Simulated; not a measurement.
**What DFT gives for LiPH₂O₂**

```
CELL_PARAMETERS angstrom
0.00000 5.39157 0.00000
4.74908 -2.69578 0.00000
2.08129 0.00000 -6.30837
ATOMIC_POSITIONS crystal
Li 0.25030 0.00000 0.00000
Li 0.74970 0.00000 0.00000
P 0.80832 0.61664 0.73192
P 0.19168 0.38336 0.26808
H 0.66300 0.69200 0.58100
H 0.97100 0.30800 0.41900
H 0.33700 0.30800 0.41900
H 0.02900 0.69200 0.58100
O 0.91560 0.83120 0.85650
O 0.08440 0.16880 0.14350
O 0.64380 0.28760 0.84440
O 0.35620 0.71240 0.15560
```

Method: LDA, no spin polarisation; PAW, plane waves to 420 eV, 5×5×4 Γ-centred mesh, methfessel-paxton occupations (width 0.0655 eV), atoms fixed.

Metal or insulator? Give the gap.

The gap is 4.89 eV, indirect (the least direct gap found is 5.04 eV).

Is it stable against the elements?

-1.51 eV an atom against the elements' usual phases (free molecules for gases, crystals otherwise, with no correction for O₂ or N₂), so it is bound against them; other compounds may still compete. Relaxing would lower it.

Which atom feels the largest force, and which way?

The largest is on H6 (and as large on other atoms): 1.56 eV/Å, components (0.04, -1.50, -0.42). It makes 151° with the line to a nearest neighbour, P4 at 1.37 Å, pointing away from it.

What does the stress say?

The pressure is 0.8 GPa (compression positive), so with the atoms held at these fractions the cell would first expand; the forces are large, so a full relaxation may end otherwise. The principal stresses -1.8, 0.6, 3.7 GPa differ, so its shape would change too.

Give the Bader charges.

Bader charges in e: Li +0.89, P +3.29, H -0.55, O -1.55. In the mean P gives up most and O takes most.

Origin: a database entry at a rescaled volume. Caveats: atoms or cell far from equilibrium.

Run time: the run behind this (12 atoms in its input) took 1.9 min on one thread (processor not recorded). The program was a development build.
